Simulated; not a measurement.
Convergence of LuSe

```yaml
crystal:
  lattice:
    - [0.00000, 2.78800, 2.78800]
    - [2.78800, 0.00000, 2.78800]
    - [2.78800, 2.78800, 0.00000]
  atoms:
    - { symbol: Lu, position: [0.00000, 0.00000, 0.00000] }
    - { symbol: Se, position: [0.50000, 0.50000, 0.50000] }
```

Atoms are numbered in the order listed.

The cell is COD entry 1538176, as deposited and not checked against the literature; nothing was relaxed.

No spin–orbit coupling, which matters for the heavy atoms here.

Level of theory: DFT, PBE, all-electron LAPW, scalar-relativistic.

Numerical set-up: a Γ-centred 9×9×9 k mesh, Fermi–Dirac smearing of 0.02 eV, basis error target 1 meV/atom, no spin polarisation. One setting is then changed at a time.

```
basis error target (meV/atom)  free energy less the base's (meV/atom)  P (GPa)  cutoff chosen (eV)
                     1 (base)                                     0.0     3.02                 251
                            3                                     0.5     3.03                 219
                           10                                     2.4     3.05                 185
                           30                                     8.0     3.14                 156
                          0.1                                    -0.2     3.02                 324
```

Time and hardware: 5 timed runs behind this (inputs of 2 atoms) needed 5.5 to 34 s of wall time each (median 8.4 s), on one thread (processor not recorded). Launch command of the longest: `dft run input.yaml --threads 1 --pin off --max-ram 2048MiB --backend cpu --events-out ev --progress --plain --runs-dir out`. The program was a development build.
